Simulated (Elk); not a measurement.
## Band structure of CaSe

```yaml
crystal:
  lattice:
    - [0.00000, 2.97024, 2.97024]
    - [2.97024, 0.00000, 2.97024]
    - [2.97024, 2.97024, 0.00000]
  atoms:
    - { symbol: Ca, position: [0.00000, 0.00000, 0.00000] }
    - { symbol: Se, position: [0.50000, 0.50000, 0.50000] }
```

Atoms are numbered in the order listed.

Structure from Materials Project entry mp-1415 (possibly hypothetical), not relaxed further.

Theory: Elk 11.2.3 with local patches, DFT, PBE, all-electron APW+lo, Dirac cores, scalar-relativistic bands with second-variational spin-orbit coupling.

Numerical set-up: a Γ-centred 7×7×7 k mesh, Fermi–Dirac smearing of 0.0272 eV, R·Kmax = 8 on the mean sphere radius, lmax = 10, no spin polarisation; local orbitals for empty d or f shells were added to the species files; no run of a second program bears this one out, and levels, gaps and moments can depend on Elk's basis and start; second-variational spin–orbit splittings of p shells run somewhat low.

Points in fractions of the reciprocal vectors of this cell: Γ (0, 0, 0), X (0.5, 0, 0.5), U (0.625, 0.25, 0.625), K (0.375, 0.375, 0.75), L (0.5, 0.5, 0.5), W (0.5, 0.25, 0.75). The path runs Γ–X–U–K–Γ–L–W–X. Energies are in eV from the top of the valence band; (×n) counts levels within 4 meV of each other, which need not be degenerate by symmetry.

(1) Metal or insulator at this level of theory?

(2) Tabulate bands 22 to 29, counted from the lowest band of the run, along the path.

(3) What is the character of the state at the top of the valence band on the path?

(4) What is the character of the state at the bottom of the conduction band on the path?

Results:

(1) An insulator or semiconductor: gap 1.93 eV, indirect from Γ to X (0.5, 0, 0.5).

(2) 
```tsv
k (1/Å)	point	band 22	band 23	band 24	band 25	band 26	band 27	band 28	band 29
0.00	Γ	-0.40	0.00	0.00	0.00	0.00	3.14	3.14	3.58
0.21		-0.89	-0.36	-0.36	-0.16	-0.16	3.36	3.36	3.59
0.42		-1.86	-0.70	-0.70	-0.47	-0.47	2.87	2.87	4.05
0.63		-2.46	-0.96	-0.96	-0.74	-0.74	2.38	2.38	4.55
0.85		-2.63	-1.11	-1.11	-0.89	-0.89	2.05	2.05	4.81
1.06	X	-2.63	-1.16	-1.16	-0.94	-0.94	1.93	1.93	4.87
1.18		-2.60	-1.29	-1.29	-1.02	-1.02	2.12	2.12	5.00
1.31		-2.51	-1.69	-1.69	-1.12	-1.12	2.57	2.57	5.30
1.43	U	-2.39	-2.13	-2.13	-1.21	-1.21	3.15	3.15	5.50
1.59		-2.43	-2.10	-2.10	-1.35	-1.35	3.59	3.59	5.02
1.76		-2.48	-1.98	-1.98	-1.50	-1.50	4.27	4.27	4.32
1.92		-2.43	-2.10	-2.10	-1.35	-1.35	3.59	3.59	5.02
2.08	K	-2.39	-2.13	-2.13	-1.21	-1.21	3.15	3.15	5.50
2.30		-2.71	-1.96	-1.96	-1.28	-1.28	4.40	4.40	5.03
2.53		-2.65	-1.44	-1.44	-1.14	-1.14	4.40	4.40	4.54
2.75		-1.97	-0.92	-0.92	-0.71	-0.71	3.89	3.89	4.04
2.98		-0.92	-0.42	-0.42	-0.22	-0.22	3.63	3.63	3.64
3.20	Γ	-0.40	0.00	0.00	0.00	0.00	3.14	3.14	3.58
3.38		-0.74	-0.33	-0.33	-0.16	-0.16	3.44	3.44	3.72
3.57		-1.65	-0.73	-0.73	-0.52	-0.52	3.52	3.52	4.07
3.75		-2.54	-1.07	-1.07	-0.87	-0.87	3.70	3.70	4.56
3.93		-3.15	-1.31	-1.31	-1.11	-1.11	4.06	4.06	5.08
4.12	L	-3.37	-1.39	-1.39	-1.20	-1.20	4.37	4.37	5.31
4.30		-3.25	-1.48	-1.48	-1.25	-1.25	4.37	4.37	5.08
4.49		-2.93	-1.74	-1.74	-1.32	-1.32	4.33	4.33	4.61
4.68		-2.48	-1.98	-1.98	-1.50	-1.50	4.27	4.27	4.32
4.87	W	-2.20	-2.01	-2.01	-1.74	-1.74	4.24	4.24	4.28
5.04		-2.40	-1.73	-1.73	-1.55	-1.55	3.20	3.20	5.02
5.22		-2.57	-1.36	-1.36	-1.15	-1.15	2.31	2.31	4.92
5.39	X	-2.63	-1.16	-1.16	-0.94	-0.94	1.93	1.93	4.87
```

(3) Se p 67 % inside the spheres, with 31 % between them (or in higher l).

(4) Ca d 32 %, Se d 5 % inside the spheres, with 63 % between them (or in higher l).

Time and hardware: the Elk run behind this (2 atoms in its input) needed 64 s of wall time on one thread of Arm Neoverse V1. Command: `OMP_NUM_THREADS=1 elk`. The host was shared, so the time is rough.
